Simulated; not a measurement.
Runs of the program on HgI2. It takes space group Cmc2_1 (No. 36, orthorhombic). Conventional cell: a = 4.734 Å, b = 7.408 Å, c = 13.943 Å, α = 90.00°, β = 90.00°, γ = 90.00°. Around Hg (site symmetry m) lie 2 I at 2.63 Å. I (site symmetry m) has 1 Hg at 2.63 Å as nearest neighbours. I (site symmetry m) is surrounded by 1 Hg at 2.63 Å.

```csv
task,level,cell,cutoff (eV),basis error allowed,gap on the mesh (eV),pressure (GPa),largest force (eV/Å)
band structure,r2SCAN,as given,277,0.002 eV/atom,(a),0.9,0.15
single point,PBEsol,"atoms moved at random, drawn with an rms of 0.05 Å",313,0.001 eV/atom,2.01,-0.2,0.92
single point,PBEsol,as given,299,0.001 eV/atom,2.04,-0.2,0.10
band structure,LDA,as given,277,0.002 eV/atom,(b),-1.4,0.13
band structure,PBEsol,as given,277,0.002 eV/atom,2.04,-0.2,0.10
```

Alike in all rows: potentials or basis all-electron LAPW, scalar-relativistic; no spin polarisation; k mesh 7 × 7 × 2; smearing fermi-dirac 0.05 eV.

Problem. Estimate the missing entries.

Solution. (a) 2.39; (b) 1.96.

Caveats: spin-orbit coupling is left out, which moves the levels of the heavy elements; an odd mesh through Γ misses points on the zone boundary, where band edges often lie (some runs); this functional lacks dispersion, which binds the layers, so the pressure and a relaxed spacing across them are unreliable (some runs).

A k mesh can miss the band edges, and the runs leave out spin-orbit coupling on Hg, I.

Wall times with 6 atoms in the input: PBEsol single point (2 runs), 90 s to 3.1 min each; PBEsol band structure, 2.8 min; LDA band structure, 3 min; r2SCAN band structure, 3.3 min. They ran on 4 threads of AMD EPYC 7R43 (Zen 3) or Intel Xeon Platinum 8375C (Ice Lake). The times give a sense of scale, and aren't a controlled comparison. The hosts were shared with other jobs. The program was a development build.
